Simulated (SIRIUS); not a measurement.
# HfTe2 in SIRIUS: convergence with k mesh

Input of the first run (k mesh 1 × 1 × 1); the others differ in this setting and in those tied to it:

File sirius.json:

```json
{
  "control": {
    "processing_unit": "cpu",
    "std_evp_solver_name": "lapack",
    "gen_evp_solver_name": "lapack",
    "verbosity": 2,
    "print_forces": true,
    "ortho_rf": true,
    "use_second_variation": true,
    "rmt_max": 3.0,
    "num_bands_to_print": 24,
    "save_wf": true
  },
  "parameters": {
    "electronic_structure_method": "full_potential_lapwlo",
    "xc_functionals": ["XC_LDA_X", "XC_LDA_C_PW"],
    "core_relativity": "dirac",
    "valence_relativity": "iora",
    "num_fv_states": 47,
    "smearing": "fermi_dirac",
    "smearing_width": 0.0018374661,
    "pw_cutoff": 20,
    "gk_cutoff": 3.47,
    "lmax_apw": 11,
    "lmax_rho": 8,
    "lmax_pot": 8,
    "num_mag_dims": 0,
    "auto_rmt": 0,
    "ngridk": [1, 1, 1],
    "shiftk": [0, 0, 0],
    "num_dft_iter": 80,
    "energy_tol": 1e-07,
    "density_tol": 1e-05,
    "use_symmetry": true
  },
  "settings": {"tol_ne": 1e-10},
  "iterative_solver": {"type": "exact"},
  "mixer": {"type": "anderson", "beta": 0.5, "max_history": 8},
  "unit_cell": {
    "lattice_vectors": [[7.5445428678, 0.0, 0.0], [-3.772271434, 6.5337657835, 0.0], [0.0, 0.0, 13.2892395309]],
    "atom_types": ["Hf", "Te"],
    "atom_files": {"Hf": "Hf.json", "Te": "Te.json"},
    "atoms": {
      "Hf": [[0.0, 0.0, 0.0]],
      "Te": [[0.6666666667, 0.3333333333, 0.75269935], [0.3333333333, 0.6666666667, 0.24730065]]
    }
  }
}
```

The input Hf.json:

```json
{
  "name": "hafnium",
  "symbol": "Hf",
  "number": 72,
  "mass": 178.49,
  "rmin": 1e-06,
  "rmt": 2.65,
  "nrmt": 800,
  "rinf": 17.22,
  "core": "1s2s2p3s3p3d4s4p4d",
  "valence": [
    {"basis": [{"enu": 0.02, "dme": 0, "n": 0, "auto": 0}, {"enu": 0.02, "dme": 1, "n": 0, "auto": 0}]},
    {"l": 0, "n": 1, "basis": [{"enu": 0.12, "dme": 0, "n": 0, "auto": 0}]},
    {"l": 1, "n": 2, "basis": [{"enu": 0.12, "dme": 0, "n": 0, "auto": 0}]},
    {"l": 2, "n": 3, "basis": [{"enu": 0.12, "dme": 0, "n": 0, "auto": 0}]},
    {"l": 3, "n": 4, "basis": [{"enu": 0.12, "dme": 0, "n": 0, "auto": 0}]},
    {"l": 4, "n": 5, "basis": [{"enu": 0.12, "dme": 0, "n": 0, "auto": 0}]}
  ],
  "lo": [
    {"l": 0, "basis": [{"enu": 0.12, "dme": 0, "n": 0, "auto": 0}, {"enu": 0.12, "dme": 1, "n": 0, "auto": 0}]},
    {
      "l": 0,
      "basis": [{"enu": -2.2307, "dme": 0, "n": 5, "auto": 1}, {"enu": -2.2307, "dme": 1, "n": 5, "auto": 1}]
    },
    {
      "l": 0,
      "basis": [{"enu": -2.2307, "dme": 1, "n": 5, "auto": 1}, {"enu": 0.12, "dme": 0, "n": 0, "auto": 0}]
    },
    {"l": 0, "basis": [{"enu": 0.12, "dme": 0, "n": 0, "auto": 0}, {"enu": 2.3984, "dme": 0, "n": 0, "auto": 0}]},
    {"l": 1, "basis": [{"enu": 0.12, "dme": 0, "n": 0, "auto": 0}, {"enu": 0.12, "dme": 1, "n": 0, "auto": 0}]},
    {
      "l": 1,
      "basis": [{"enu": -1.083, "dme": 0, "n": 5, "auto": 1}, {"enu": -1.083, "dme": 1, "n": 5, "auto": 1}]
    },
    {"l": 1, "basis": [{"enu": -1.083, "dme": 1, "n": 5, "auto": 1}, {"enu": 0.12, "dme": 0, "n": 0, "auto": 0}]},
    {"l": 1, "basis": [{"enu": 0.12, "dme": 0, "n": 0, "auto": 0}, {"enu": 2.7401, "dme": 0, "n": 0, "auto": 0}]},
    {"l": 2, "basis": [{"enu": 0.12, "dme": 0, "n": 0, "auto": 0}, {"enu": 0.12, "dme": 1, "n": 0, "auto": 0}]},
    {"l": 2, "basis": [{"enu": 0.12, "dme": 1, "n": 0, "auto": 0}, {"enu": 0.12, "dme": 2, "n": 0, "auto": 0}]},
    {"l": 2, "basis": [{"enu": 0.12, "dme": 0, "n": 0, "auto": 0}, {"enu": 2.3414, "dme": 0, "n": 0, "auto": 0}]},
    {"l": 3, "basis": [{"enu": 0.12, "dme": 0, "n": 0, "auto": 0}, {"enu": 0.12, "dme": 1, "n": 0, "auto": 0}]},
    {
      "l": 3,
      "basis": [{"enu": -0.4073, "dme": 0, "n": 4, "auto": 1}, {"enu": -0.4073, "dme": 1, "n": 4, "auto": 1}]
    },
    {
      "l": 3,
      "basis": [{"enu": -0.4073, "dme": 1, "n": 4, "auto": 1}, {"enu": 0.12, "dme": 0, "n": 0, "auto": 0}]
    },
    {"l": 3, "basis": [{"enu": 0.12, "dme": 0, "n": 0, "auto": 0}, {"enu": 3.4237, "dme": 0, "n": 0, "auto": 0}]},
    {"l": 4, "basis": [{"enu": 0.12, "dme": 0, "n": 0, "auto": 0}, {"enu": 0.12, "dme": 1, "n": 0, "auto": 0}]},
    {"l": 4, "basis": [{"enu": 0.12, "dme": 0, "n": 0, "auto": 0}, {"enu": 2.8541, "dme": 0, "n": 0, "auto": 0}]}
  ],
  "free_atom": [... radial grid and density of the free atom, the start of the SCF ...]
}
```

File Te.json:

```json
{
  "name": "tellurium",
  "symbol": "Te",
  "number": 52,
  "mass": 127.6,
  "rmin": 1e-06,
  "rmt": 2.54,
  "nrmt": 800,
  "rinf": 14.28,
  "core": "1s2s2p3s3p3d",
  "valence": [
    {"basis": [{"enu": 0.02, "dme": 0, "n": 0, "auto": 0}, {"enu": 0.02, "dme": 1, "n": 0, "auto": 0}]},
    {"l": 0, "n": 1, "basis": [{"enu": 0.0009, "dme": 0, "n": 0, "auto": 0}]},
    {"l": 1, "n": 2, "basis": [{"enu": 0.12, "dme": 0, "n": 0, "auto": 0}]},
    {"l": 2, "n": 3, "basis": [{"enu": 0.12, "dme": 0, "n": 0, "auto": 0}]},
    {"l": 3, "n": 4, "basis": [{"enu": 0.12, "dme": 0, "n": 0, "auto": 0}]}
  ],
  "lo": [
    {
      "l": 0,
      "basis": [{"enu": 0.0009, "dme": 0, "n": 0, "auto": 0}, {"enu": 0.0009, "dme": 1, "n": 0, "auto": 0}]
    },
    {
      "l": 0,
      "basis": [{"enu": -5.6639, "dme": 0, "n": 4, "auto": 1}, {"enu": -5.6639, "dme": 1, "n": 4, "auto": 1}]
    },
    {
      "l": 0,
      "basis": [{"enu": -5.6639, "dme": 1, "n": 4, "auto": 1}, {"enu": 0.0009, "dme": 0, "n": 0, "auto": 0}]
    },
    {
      "l": 0,
      "basis": [{"enu": 0.0009, "dme": 0, "n": 0, "auto": 0}, {"enu": 2.4809, "dme": 0, "n": 0, "auto": 0}]
    },
    {"l": 1, "basis": [{"enu": 0.12, "dme": 0, "n": 0, "auto": 0}, {"enu": 0.12, "dme": 1, "n": 0, "auto": 0}]},
    {
      "l": 1,
      "basis": [{"enu": -3.846, "dme": 0, "n": 4, "auto": 1}, {"enu": -3.846, "dme": 1, "n": 4, "auto": 1}]
    },
    {"l": 1, "basis": [{"enu": -3.846, "dme": 1, "n": 4, "auto": 1}, {"enu": 0.12, "dme": 0, "n": 0, "auto": 0}]},
    {"l": 1, "basis": [{"enu": 0.12, "dme": 0, "n": 0, "auto": 0}, {"enu": 2.972, "dme": 0, "n": 0, "auto": 0}]},
    {"l": 2, "basis": [{"enu": 0.12, "dme": 0, "n": 0, "auto": 0}, {"enu": 0.12, "dme": 1, "n": 0, "auto": 0}]},
    {
      "l": 2,
      "basis": [{"enu": -1.1902, "dme": 0, "n": 4, "auto": 1}, {"enu": -1.1902, "dme": 1, "n": 4, "auto": 1}]
    },
    {
      "l": 2,
      "basis": [{"enu": -1.1902, "dme": 1, "n": 4, "auto": 1}, {"enu": 0.12, "dme": 0, "n": 0, "auto": 0}]
    },
    {"l": 2, "basis": [{"enu": 0.12, "dme": 0, "n": 0, "auto": 0}, {"enu": 3.344, "dme": 0, "n": 0, "auto": 0}]},
    {"l": 3, "basis": [{"enu": 0.12, "dme": 0, "n": 0, "auto": 0}, {"enu": 0.12, "dme": 1, "n": 0, "auto": 0}]},
    {"l": 3, "basis": [{"enu": 0.12, "dme": 0, "n": 0, "auto": 0}, {"enu": 2.817, "dme": 0, "n": 0, "auto": 0}]}
  ],
  "free_atom": [... radial grid and density of the free atom, the start of the SCF ...]
}
```

sirius_start.json

```json
{
  "control": {
    "processing_unit": "cpu",
    "std_evp_solver_name": "lapack",
    "gen_evp_solver_name": "lapack",
    "verbosity": 1,
    "print_forces": false,
    "ortho_rf": true,
    "use_second_variation": true,
    "rmt_max": 3.0,
    "num_bands_to_print": 24,
    "save_wf": false
  },
  "parameters": {
    "electronic_structure_method": "full_potential_lapwlo",
    "xc_functionals": ["XC_LDA_X", "XC_LDA_C_PW"],
    "core_relativity": "dirac",
    "valence_relativity": "iora",
    "num_fv_states": 47,
    "smearing": "fermi_dirac",
    "smearing_width": 0.0055123983,
    "pw_cutoff": 20,
    "gk_cutoff": 2.78,
    "lmax_apw": 11,
    "lmax_rho": 8,
    "lmax_pot": 8,
    "num_mag_dims": 0,
    "auto_rmt": 0,
    "ngridk": [1, 1, 1],
    "shiftk": [0, 0, 0],
    "num_dft_iter": 30,
    "energy_tol": 0.01,
    "density_tol": 0.05,
    "use_symmetry": true
  },
  "settings": {"tol_ne": 1e-10},
  "iterative_solver": {"type": "exact"},
  "mixer": {"type": "anderson", "beta": 0.5, "max_history": 8},
  "unit_cell": {
    "lattice_vectors": [[7.5445428678, 0.0, 0.0], [-3.772271434, 6.5337657835, 0.0], [0.0, 0.0, 13.2892395309]],
    "atom_types": ["Hf", "Te"],
    "atom_files": {"Hf": "Hf.json", "Te": "Te.json"},
    "atoms": {
      "Hf": [[0.0, 0.0, 0.0]],
      "Te": [[0.6666666667, 0.3333333333, 0.75269935], [0.3333333333, 0.6666666667, 0.24730065]]
    }
  }
}
```

Potentials or basis: all-electron FP-LAPW, apw+lo standard.

Command:

```bash
$ OMP_NUM_THREADS=1 sirius.scf --input=sirius_start.json --output=start.json
$ OMP_NUM_THREADS=1 sirius.scf --input=sirius.json --output=output.json --task=1
```

The cell is a database's computed one.

Hardware: 1 thread of Intel(R) Xeon(R) 6975P-C (Granite Rapids), with other jobs on the host.

Q: The values tried are 1 × 1 × 1, 2 × 2 × 1, 4 × 4 × 2, 5 × 5 × 2, 6 × 6 × 3, 8 × 8 × 4, 10 × 10 × 5, loosest first. From which on does the energy stay within 1 meV/atom of the tightest run that finished?

A: From 8 × 8 × 4 on.

```
     k mesh  energy less the tightest run, at zero smearing (meV/atom)  largest force (eV/Å)  gap on the mesh (eV)  SCF cycles  CPU time (s)  peak memory (GiB)
  1 × 1 × 1                                                    3975.66                 2.047                 0.151          18           140               0.58
  2 × 2 × 1                                                     503.91                 0.071                 0.000          15           130                0.6
  4 × 4 × 2                                                      41.61                 0.133                 0.000           9            90               0.64
  5 × 5 × 2                                                      20.30                 0.191                 0.000           9           100               0.65
  6 × 6 × 3                                                       7.55                 0.198                 0.000           9           120               0.69
  8 × 8 × 4                                                       0.71                 0.213                 0.000           9           170               0.83
10 × 10 × 5                                                       0.00                 0.217                 0.000           8           210                  1
```

Against the tightest run, the largest force stays within 0.005 eV/Å from 8 × 8 × 4 on; the gap on the mesh stays within 0.01 eV from 2 × 2 × 1 on. Meshes of other sizes hit other points, so gaps and Fermi surfaces needn't settle smoothly. The tightest run that finished is the yardstick and may itself not be fully converged.

The run has no spin-orbit coupling, so splittings on Hf, Te are missing.
